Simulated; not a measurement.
Before relaxation, 1 AsH3 a cell, inverted, over a bridge H-H site (Si₃N₄, P6_3/m (No. 176), (1 0 0) face):

```yaml
crystal:
  lattice:
    - [5.82274, 0.00000, 0.00000]
    - [0.00000, 7.61868, 0.00000]
    - [0.00000, 0.00000, 30.18390]
  atoms:
    - { symbol: Si, position: [0.12554, 0.47095, 0.34178] }
    - { symbol: Si, position: [0.62554, 0.47095, 0.34178] }
    - { symbol: N, position: [0.37555, 0.00000, 0.35771] }
    - { symbol: N, position: [0.87555, 0.00000, 0.35771] }
    - { symbol: N, position: [0.37554, 0.36491, 0.35846] }
    - { symbol: N, position: [0.87554, 0.36491, 0.35846] }
    - { symbol: N, position: [0.12554, 0.67991, 0.36499] }
    - { symbol: N, position: [0.62554, 0.67991, 0.36499] }
    - { symbol: Si, position: [0.37554, 0.79014, 0.37983] }
    - { symbol: Si, position: [0.87554, 0.79014, 0.37983] }
    - { symbol: Si, position: [0.37554, 0.18080, 0.39253] }
    - { symbol: Si, position: [0.87554, 0.18080, 0.39253] }
    - { symbol: N, position: [0.12554, 0.18500, 0.42405] }
    - { symbol: N, position: [0.62554, 0.18500, 0.42405] }
    - { symbol: N, position: [0.37139, 0.81016, 0.43723] }
    - { symbol: N, position: [0.87139, 0.81016, 0.43723] }
    - { symbol: Si, position: [0.12190, 0.81850, 0.46885] }
    - { symbol: Si, position: [0.62190, 0.81850, 0.46885] }
    - { symbol: Si, position: [0.12480, 0.21226, 0.48144] }
    - { symbol: Si, position: [0.62480, 0.21226, 0.48144] }
    - { symbol: N, position: [0.37474, 0.32246, 0.49710] }
    - { symbol: N, position: [0.87474, 0.32246, 0.49710] }
    - { symbol: N, position: [0.12276, 0.63750, 0.50429] }
    - { symbol: N, position: [0.62276, 0.63750, 0.50429] }
    - { symbol: N, position: [0.12531, 0.00214, 0.50186] }
    - { symbol: N, position: [0.62531, 0.00214, 0.50186] }
    - { symbol: Si, position: [0.37319, 0.53186, 0.51974] }
    - { symbol: Si, position: [0.87319, 0.53186, 0.51974] }
    - { symbol: O, position: [0.11177, 0.48288, 0.28686] }
    - { symbol: O, position: [0.61177, 0.48288, 0.28686] }
    - { symbol: H, position: [0.26207, 0.49440, 0.27273] }
    - { symbol: H, position: [0.76207, 0.49440, 0.27273] }
    - { symbol: H, position: [0.47978, 0.01510, 0.33090] }
    - { symbol: H, position: [0.97978, 0.01510, 0.33090] }
    - { symbol: H, position: [0.09547, 0.98344, 0.53465] }
    - { symbol: H, position: [0.59547, 0.98344, 0.53465] }
    - { symbol: O, position: [0.38597, 0.51831, 0.57481] }
    - { symbol: O, position: [0.88597, 0.51831, 0.57481] }
    - { symbol: H, position: [0.23510, 0.50688, 0.58871] }
    - { symbol: H, position: [0.73510, 0.50688, 0.58871] }
    - { symbol: As, position: [0.05685, 0.39553, 0.68597] }
    - { symbol: H, position: [0.04320, 0.55871, 0.71728] }
    - { symbol: H, position: [0.98510, 0.50688, 0.64470] }
    - { symbol: H, position: [0.80215, 0.34367, 0.69591] }
```

Computed with an electronic-structure code, DFT PBE+D3(BJ), scalar-relativistic, plane waves, PAW. Cutoff 420 eV; k points 3×2×1 on the computed 44-atom cell (Γ-centred); Gaussian smearing, width 0.05 eV; no spin polarisation. A dipole correction removes the field between periodic images along c.

Atoms 1, 2, 3, 4, 5, 6, 7, 8, 9, 10, 11, 12, 13, 14 (counted from 1) are held. The cell is fixed. Force threshold 0.04 eV/Å.

```csv
step,E − E_final (eV),largest force (eV/Å)
1,0.120,0.585
2,0.067,0.211
3,0.055,0.050
4,0.054,0.032
5,0.051,0.030
6,0.049,0.030
7,0.048,0.097
8,0.046,0.167
9,0.043,0.213
10,0.102,1.046
11,0.039,0.066
12,0.036,0.117
13,0.037,0.406
14,0.033,0.100
15,0.031,0.094
16,0.029,0.291
17,0.025,0.196
18,0.021,0.071
19,0.018,0.216
20,0.014,0.232
21,0.010,0.097
22,0.007,0.072
23,0.005,0.106
24,0.003,0.068
25,0.002,0.072
26,0.000,0.022
27,0.000,0.022
```

Problem. What is the final structure?

Solution.
```xyz
44
Lattice="5.8227 0.0000 0.0000 0.0000 7.6187 0.0000 0.0000 0.0000 30.1839" Properties=species:S:1:pos:R:3 pbc="T T T"
Si    0.7310    3.5880   10.3163
Si    3.6424    3.5880   10.3163
N     2.1867    0.0000   10.7972
N     5.0981    0.0000   10.7972
N     2.1867    2.7802   10.8196
N     5.0981    2.7802   10.8196
N     0.7310    5.1800   11.0168
N     3.6424    5.1800   11.0168
Si    2.1867    6.0198   11.4647
Si    5.0981    6.0198   11.4647
Si    2.1867    1.3775   11.8481
Si    5.0981    1.3775   11.8481
N     0.7310    1.4095   12.7994
N     3.6424    1.4095   12.7994
N     2.1520    6.1710   13.1978
N     5.0667    6.1700   13.1981
Si    0.7028    6.2155   14.1547
Si    3.6142    6.2178   14.1495
Si    0.7210    1.5913   14.5345
Si    3.6343    1.5924   14.5353
N     2.1757    2.4223   15.0144
N     5.0899    2.4252   15.0093
N     0.7081    4.8239   15.2096
N     3.6176    4.8225   15.1892
N     0.7287   -0.0101   15.1663
N     3.6405   -0.0098   15.1645
Si    2.1694    4.0258   15.6766
Si    5.0751    4.0266   15.6820
O     0.6503    3.6804    8.6587
O     3.5609    3.6804    8.6588
H     1.5252    3.7652    8.2312
H     4.4354    3.7654    8.2307
H     2.8040    0.1141    9.9950
H     5.7171    0.1137    9.9963
H     0.2666    7.4854   16.0636
H     3.1754    7.4846   16.0602
O     2.3042    3.9481   17.3354
O     5.1122    3.9359   17.3410
H     1.5046    3.6969   17.8341
H     4.2060    3.8647   17.7108
As    0.3759    3.3847   20.3342
H     0.4880    3.2276   21.8556
H    -0.0197    4.8558   20.4697
H    -1.0881    2.9409   20.3488
```

The end is the local minimum or symmetric point that this start leads to. The slab is only 5.4 Å thick, so the energy isn't converged with thickness.

Cost: 1 run of about 74 core-minutes, on Intel Xeon Processor @ 2.50GHz (Skylake/Cascade Lake) (shared hosts).